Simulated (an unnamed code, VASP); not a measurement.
Two plane-wave programs on HfS2

```xyz
3
Lattice="3.6397 0.0000 0.0000 -1.8198 3.1520 0.0000 0.0000 0.0000 6.0556" Properties=species:S:1:pos:R:3 pbc="T T T"
Hf    0.0000    0.0000    0.0000
S     0.0000    2.1014    1.4294
S     1.8198    1.0507    4.6262
```

The cell is a database's computed one.

Alike in both runs: task single point; functional PBE; k mesh 8 × 8 × 5; occupations gaussian, width 0.029 eV; no spin polarisation.

|  | VASP | unnamed code |
| --- | --- | --- |
| version | VASP 6.6.1 | unnamed code |
| potentials or method | VASP PAW PBE potentials, release 64 (Hf_pv, S) | unnamed-code PAW |
| plane-wave cutoff (eV) | 520 | 420 |
| valence electrons in the cell | 22 | 38 |

```csv
,VASP,unnamed code,unnamed code less VASP
gap on the k mesh at the Fermi level (eV),1.22,1.20,-0.017
least direct gap on the mesh (eV),1.93,1.92,-0.012
pressure (GPa),1.3,1.9,+0.56
largest component of the traceless stress (GPa),0.65,0.56,-0.092
rms of the force components (eV/Å),0.070,0.102,+0.0320
```

Atom by atom the forces differ by 0.032 eV/Å (rms over components). With one functional, cell and mesh, what is left measures potentials, basis and numerics. The two sets of potentials don't hold the same shells in valence.

Caveats: spin-orbit coupling is left out, which moves the levels of the heavy elements; this functional lacks dispersion, which binds the layers, so the pressure and a relaxed spacing across them are unreliable; an odd mesh through Γ misses points on the zone boundary, where band edges often lie (VASP); odd divisions of the mesh miss points on the zone boundary, where band edges often lie, so the gap on the mesh can be too wide (unnamed code). As with any semilocal functional, this PBE gap is likely too small.

Cost of the runs:

|  | VASP | unnamed code |
| --- | --- | --- |
| wall time | not given | 7 s |
| run on | 1 core | 2 threads |
| processor | Intel Xeon Platinum 8488C (Sapphire Rapids) | Intel Xeon at 2.5 GHz (Skylake/Cascade Lake) |
| launch command | `mpirun -np 1 vasp_std > vasp.out` | `dft run input.yaml --threads 2 --pin off --max-ram 5632MiB --backend cpu --events-out ev --progress --plain --runs-dir out` |

Each run was timed once on a host shared with other jobs, which can slow it. A run may also have computed things that aren't shown. The unnamed code was a development build. These times show the scale of the cost.
